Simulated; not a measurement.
Runs of the program on HfB. The structure is cubic, space group Fm-3m (No. 225). Conventional cell: a = 4.620 Å, b = 4.620 Å, c = 4.620 Å, α = 90.00°, β = 90.00°, γ = 90.00°. Hf (site symmetry m-3m) is surrounded by 6 B at 2.31 Å. B (site symmetry m-3m) has 6 Hf at 2.31 Å as nearest neighbours.

```csv
task,level,spin,cell,k mesh,cutoff (eV),points for each segment of the path,gap on the mesh (eV),pressure (GPa),relaxed volume (Å³/atom)
single point,HSE06,"SOC, no magnetisation",as given,4 × 4 × 4,420,-,none,31.7,-
single point,r2SCAN50,off,as given,5 × 5 × 5,500,-,none,30.4,-
band structure,HSE03,off,as given,5 × 5 × 5,420,4,none,30.9,-
relaxation of cell and atoms,HSE06,off,relaxed,5 × 5 × 5,420,-,none,0.0,14.10
relaxation of cell and atoms,B3LYP,off,relaxed,5 × 5 × 5,420,-,none,0.0,(a)
```

Alike in all rows: potentials or basis built-in PAW; smearing fermi-dirac 0.05 eV; the mesh is coarse, so values aren't converged.

Problem. Fill in the values left out.

Solution. (a) 14.42.

Caveats: all runs use coarse meshes; the PAW data sets come from PBE, with cores solved anew for the run's functional, which leaves a small shift of forces and pressure; the pressure on the cell as given is tens of GPa (some runs); the thresholds are loose for stress (some runs); the plane-wave basis is chosen anew once the cell has moved, so the energies of steps on either side of that aren't comparable (some runs); spin-orbit coupling is left out, which moves the levels of the heavy elements (some runs); the volume moved by +14 % from the deposited cell, more than functionals usually miss (some runs); the volume moved by over 15 % (some runs).

A k mesh can miss the band edges, and rows without SOC leave out spin-orbit coupling on Hf.

A gap of «none» marks a metal or a gap under the smearing width.

Wall times with 2 atoms in the input: r2SCAN50 single point, 15 s on one NVIDIA H100 GPU, with 2 threads; HSE06 single point with spin-orbit coupling, 53 s on 2 threads; HSE06 cell relaxation, 57 s on 2 threads; HSE03 band structure, 74 s on 2 threads; B3LYP cell relaxation, 79 s on one NVIDIA H100 GPU, with 2 threads. They ran on 2 threads of AMD EPYC 7R13 (Zen 3) or Arm Neoverse V2, plus one NVIDIA H100 GPU for 2 of the runs. Each time covers all that its run computed. The hosts were shared, and the program was a development build.
